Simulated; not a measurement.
**Where the states of KZnAs lie**

```
CELL_PARAMETERS angstrom
4.23000 0.00000 0.00000
-2.11500 3.66329 0.00000
0.00000 0.00000 10.23400
ATOMIC_POSITIONS crystal
K 0.00000 0.00000 0.00000
K 0.00000 0.00000 0.50000
Zn 0.33333 0.66667 0.75000
Zn 0.66667 0.33333 0.25000
As 0.33333 0.66667 0.25000
As 0.66667 0.33333 0.75000
```

The cell is COD entry 7221178, as deposited and not checked against the literature; nothing was relaxed.

Level of theory: DFT, PBE, all-electron LAPW, scalar-relativistic.

Numerical set-up: a Γ-centred 8×8×3 k mesh, Fermi–Dirac smearing of 0.05 eV, basis error target 0.5 meV/atom, no spin polarisation.

States per eV and cell, averaged over 0.4 eV, from -7.4 to 5.2 eV, with energies (bin centres) from the valence-band top; empty bins are left out. The partial columns, the largest 3 alone, are projections on Löwdin-orthogonalised atomic shells (those that the program's projection atoms carry: the occupied ones and, for some elements, an empty d or f shell; other empty shells have no column), summed over atoms of an element. Weights on diffuse s and p shells depend on that basis and aren't pure angular character.

| E (eV) | total | Zn 3d | As 4p | Zn 4s |
| --- | --- | --- | --- | --- |
| -7.3 | 3.49 | 3.30 | 0.17 | 0.01 |
| -6.9 | 41.75 | 40.70 | 0.64 | 0.15 |
| -6.5 | 4.75 | 4.29 | 0.05 | 0.06 |
| -4.9 | 1.47 | 0.05 | 0.74 | 0.60 |
| -4.5 | 3.08 | 0.13 | 1.55 | 1.19 |
| -4.1 | 1.47 | 0.08 | 0.73 | 0.48 |
| -3.7 | 0.92 | 0.05 | 0.46 | 0.27 |
| -3.3 | 0.79 | 0.04 | 0.40 | 0.21 |
| -2.9 | 1.64 | 0.05 | 1.07 | 0.20 |
| -2.5 | 1.92 | 0.03 | 1.48 | 0.10 |
| -2.1 | 3.03 | 0.05 | 2.36 | 0.10 |
| -1.7 | 4.59 | 0.09 | 3.72 | 0.14 |
| -1.3 | 3.95 | 0.08 | 3.32 | 0.08 |
| -0.9 | 5.92 | 0.12 | 5.26 | 0.02 |
| -0.5 | 0.95 | 0.04 | 0.82 | 0.01 |
| -0.1 | 0.29 | 0.01 | 0.25 | 0.00 |
| 0.7 | 0.03 | 0.00 | 0.00 | 0.01 |
| 1.1 | 0.15 | 0.00 | 0.02 | 0.04 |
| 1.5 | 2.13 | 0.00 | 0.12 | 0.07 |
| 1.9 | 3.71 | 0.01 | 0.48 | 0.33 |
| 2.3 | 4.17 | 0.02 | 0.78 | 0.69 |
| 2.7 | 3.61 | 0.02 | 0.72 | 0.83 |
| 3.1 | 3.28 | 0.01 | 0.69 | 0.64 |
| 3.5 | 1.62 | 0.01 | 0.37 | 0.29 |
| 3.9 | 2.82 | 0.01 | 0.39 | 0.35 |
| 4.3 | 2.65 | 0.01 | 0.22 | 0.18 |
| 4.7 | 3.37 | 0.01 | 0.15 | 0.12 |
| 5.1 | 4.57 | 0.01 | 0.18 | 0.15 |

(1) Which of the resolved shells contributes most in the top eV of the valence band?

(2) Where is the centre of the filled Zn 3d states between -14 eV and the top of the filled states?

Answers

(1) As 4p, with 89 % of all states there; Zn 3d follows with 2 %.

(2) -6.90 eV from the valence-band top.

Run time: the run behind this (6 atoms in its input) took 59 s (wall time) on 2 threads (processor not recorded). The program was a development build.
